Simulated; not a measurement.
# LaP12Ru4: Ru-99 nuclear quadrupole resonance

Cell: a Materials Project structure (computed, not necessarily an observed phase).

```cif
data_LaP12Ru4
_symmetry_space_group_name_H-M 'Im-3'
_symmetry_Int_Tables_number 204
_cell_length_a 8.0797
_cell_length_b 8.0797
_cell_length_c 8.0797
_cell_angle_alpha 90.000
_cell_angle_beta 90.000
_cell_angle_gamma 90.000
loop_
_atom_site_label
_atom_site_type_symbol
_atom_site_symmetry_multiplicity
_atom_site_Wyckoff_symbol
_atom_site_fract_x
_atom_site_fract_y
_atom_site_fract_z
La La 2 a 0.0000 0.0000 0.0000
P P 24 g 0.1414 0.3563 0.5000
Ru Ru 8 c 0.2500 0.2500 0.7500
```

One atom of each set is listed; the run and its k-mesh use a cell of 17 atoms with edges of 7.00, 7.00, 7.00 Å.

Computed with an electronic-structure code: DFT, r2SCAN, plane waves and PAW, scalar-relativistic, 500 eV cutoff, Γ-centred 6×6×6 k-points, Fermi–Dirac smearing 0.05 eV.

Ru-99: I = 5/2, Q = 79.00 mb (year-2017 value). Static lattice, zero field.

(1) The simulated lines lie at 1.91, 3.82 MHz. What are |C_Q|, η and |V_zz| at Ru?

## Answers

(1) For I = 5/2 and η = 0 the lines are 3|C_Q|/20 and twice that; η pulls their ratio below 2. Here |C_Q| = 12.7 MHz, η = 0.00 and |V_zz| = 6.66 × 10²¹ V/m². The calculation gives V_zz positive; the lines don't show the sign. The site has 6 P at 2.36 Å.

An axis of threefold or higher order runs through Ru, so V_zz lies along it and η is zero.

The run finds no gap above 0.1 eV (a metal, or nearly one), so the gradients can move by 10 % or more with the k-mesh. Without spin–orbit coupling (the program notes it for Ru) the gradients can shift by some per cent, and by up to a factor of two, as the program warns. With these PAW files V_zz is typically within 2 to 3 % of all-electron values, but misses above 10 % occur on Ru.

The run took 2.5 min of wall time (2.5 min of CPU time) and 1.4 GiB at its peak, on 1 thread of Arm Neoverse N1 (aarch64; 8 cores open to the job, memory cap 2.5 GiB, no GPU), a shared host with a load of 0.3 a core.
